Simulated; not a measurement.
ZrPbO₃ (Pm-3m), a vibration from a frozen displacement

Level of theory: DFT PBEsol, scalar-relativistic, plane waves, PAW. The runs took a 420 eV cutoff, a Γ-centred 8×8×8 mesh and Gaussian smearing (0.05 eV). Spin–orbit coupling is left out, which matters for the heavy elements here. No spin polarisation. Energies are free energies at this smearing, counted from the undisturbed cell; pressure is positive in compression.

Reference structure (relaxed at this level; it needn't be the usual structure):

```
CELL_PARAMETERS angstrom
4.14129 0.00000 0.00000
0.00000 4.14129 0.00000
0.00000 0.00000 4.14129
ATOMIC_POSITIONS crystal
Zr 0.00000 0.00000 0.00000
Pb 0.50000 0.50000 0.50000
O 0.50000 0.00000 0.00000
O 0.00000 0.00000 0.50000
O 0.00000 0.50000 0.00000
```

Atom 2 (Pb) is moved by x along the Cartesian unit vector (0.577, 0.577, 0.577); the cell and all other atoms stay fixed. The cell's volume is 71.02 Å³; the moved atoms weigh 207.200 u together and the others 139.221 u. Some rows repeat others by symmetry and weren't run.

| x (Å) | ΔE (meV/cell) | total force on the moved atoms along the move (eV/Å) | pressure (GPa) |
| --- | --- | --- | --- |
| -0.4500 | 0.80 | 0.3549 | 2.8649 |
| -0.4050 | -11.53 | 0.1997 | 2.2757 |
| -0.3600 | -17.74 | 0.0823 | 1.7654 |
| -0.3150 | -19.43 | -0.0019 | 1.3285 |
| -0.2700 | -18.01 | -0.0566 | 0.9604 |
| -0.2250 | -14.71 | -0.0863 | 0.6566 |
| -0.1800 | -10.58 | -0.0946 | 0.4134 |
| -0.1350 | -6.46 | -0.0859 | 0.2278 |
| -0.0900 | -3.03 | -0.0644 | 0.0970 |
| 0.0000 | 0.00 | 0.0000 | -0.0064 |
| 0.0900 | -3.03 | 0.0644 | 0.0970 |
| 0.1350 | -6.46 | 0.0859 | 0.2278 |
| 0.1800 | -10.58 | 0.0946 | 0.4134 |
| 0.2250 | -14.71 | 0.0863 | 0.6566 |
| 0.2700 | -18.01 | 0.0566 | 0.9604 |
| 0.3150 | -19.43 | 0.0019 | 1.3285 |
| 0.3600 | -17.74 | -0.0823 | 1.7654 |
| 0.4050 | -11.53 | -0.1997 | 2.2757 |
| 0.4500 | 0.80 | -0.3549 | 2.8649 |

Task: What frequency belongs to this motion?

Result: The force constant is k = −dF/dx = -0.716 eV/Å², from the parabola through x = -0.0900, 0 and 0.0900. In every cell the moved atoms swing against the rest, so the mass is μ = m₁m₂/(m₁ + m₂) = 83.270 u, and ν̃ = 521.5 cm⁻¹ × √(|k|/μ) = 48i cm⁻¹. Steps this long are already anharmonic: the energies of the same points give k = -0.749 eV/Å², so the harmonic k is uncertain by that gap or more. The pattern needn't be a normal mode: ν̃² is then a weighted mean of the squared nonzero frequencies at the zone centre of this cell, taken without macroscopic field, so it lies between the lowest and the highest of them, and at least one of them is imaginary.

Task: Where does the displacement stop?

Result: The energy turns up again: a parabola through the lowest point and its two neighbours puts the minimum at x ≈ -0.31 Å, 19 meV a cell below the start. A quartic well E = kx²/2 + bx⁴ through that position would be −kx₀²/4 = 18 meV deep. For scale, k_BT is 26 meV at 300 K, but cells are coupled, so the depth doesn't fix a transition temperature; relaxing the other atoms and the cell can only lower the minimum further below this start.

Run times: 10 of the runs behind this (PBEsol single point; inputs of 5 atoms) took 6.5 to 24 s of wall time each (median 19 s), on 1 to 2 threads of Intel Xeon at 2.5 GHz (Skylake/Cascade Lake). Launch command of the longest: `dft run input.yaml --threads 1 --pin off --max-ram 2560MiB --backend cpu --events-out ev --progress --plain --runs-dir out`. The hosts were shared, and the program was a development build.
